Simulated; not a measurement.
Crystal: EuFe2As2.

```xyz
5
Lattice="0.0000 2.7773 6.0295 2.7492 0.0000 6.0295 2.7492 2.7773 0.0000" Properties=species:S:1:pos:R:3 pbc="T T T"
Eu    0.0000    0.0000    0.0000
As    2.7492    2.7773    7.6792
As    2.7492    2.7773    4.3798
Fe    1.3746    1.3886    3.0147
Fe    4.1237    4.1659    9.0442
```

| Item | Value |
| --- | --- |
| Program | unnamed code |
| Task | relaxation of cell and atoms |
| Functional | BLYP |
| Dispersion | D3(BJ) |
| Potentials or basis | built-in PAW |
| Cutoff | 420 eV (not typed: the program's choice for these potentials) |
| k mesh | 7 × 7 × 7 |
| Occupations | fermi-dirac, width 0.05 eV |
| Spin | collinear spin, ferromagnetic start |
| Starting moments | [7.0, 0.0, 0.0, 3.0, 3.0] μB |

At the start: volume 18.41 Å³/atom.

Task: How do energy, volume and symmetry change on relaxing?

Result: It ends after 11 steps and the volume is 16.36 Å³/atom (-11.1 %); space group I4/mmm (No. 139, to 0.05 Å); moment 6.79 μB per cell.

The path:
| step | energy change (eV) | largest force (eV/Å) | volume (Å³) |
| --- | --- | --- | --- |
| 1 | 0.0000 | 0.7542 | 92.07 |
| 2 | -0.1967 | 0.7923 | 83.65 |
| 3 | -0.2542 | 0.0734 | 83.97 |
| 4 | -0.2977 | 0.0489 | 83.64 |
| 5 | -0.3427 | 0.3669 | 82.96 |
| 6 | -0.3538 | 0.0452 | 82.61 |
| 7 | -0.3559 | 0.0149 | 81.63 |
| 8 | -0.3559 | 0.0024 | 81.88 |
| 9 | -0.3529 | 0.0020 | 81.88 |
| 10 | -0.3529 | 0.0005 | 81.82 |
| 11 | -0.3529 | 0.0005 | 81.82 |

Final structure:
```
CELL_PARAMETERS angstrom
0.00000 2.79041 5.25426
2.79038 0.00000 5.25426
2.79038 2.79041 0.00000
ATOMIC_POSITIONS crystal
Eu 0.00000 0.00000 0.00000
As 0.63771 0.63771 0.36229
As 0.36229 0.36229 0.63771
Fe 0.25000 0.25000 0.25000
Fe 0.75000 0.75000 0.75000
```

Caveat: the plane-wave basis is chosen anew once the cell has moved, so the energies of steps on either side of that aren't comparable; the volume moved by -11 % from the deposited cell, more than functionals usually miss; without U or exact exchange the f levels are misplaced, which can close gaps and shift moments and volumes; only a ferromagnetic start was run, and an antiferromagnetic order may lie lower in energy; the PAW data sets come from PBE, with cores solved anew for the run's functional, which leaves a small shift of forces and pressure.

The BLYP+D3(BJ) cell relaxation behind this (5 atoms in its input) took 2.7 min of wall time on 2 threads of Intel Xeon 6975P-C (Granite Rapids), with a peak memory of 1 GiB. Launch command: `dft run input.yaml --threads 2 --pin off --max-ram 5632MiB --backend cpu --events-out ev --progress --plain --runs-dir out`. The host was shared with other jobs. The program was a development build.
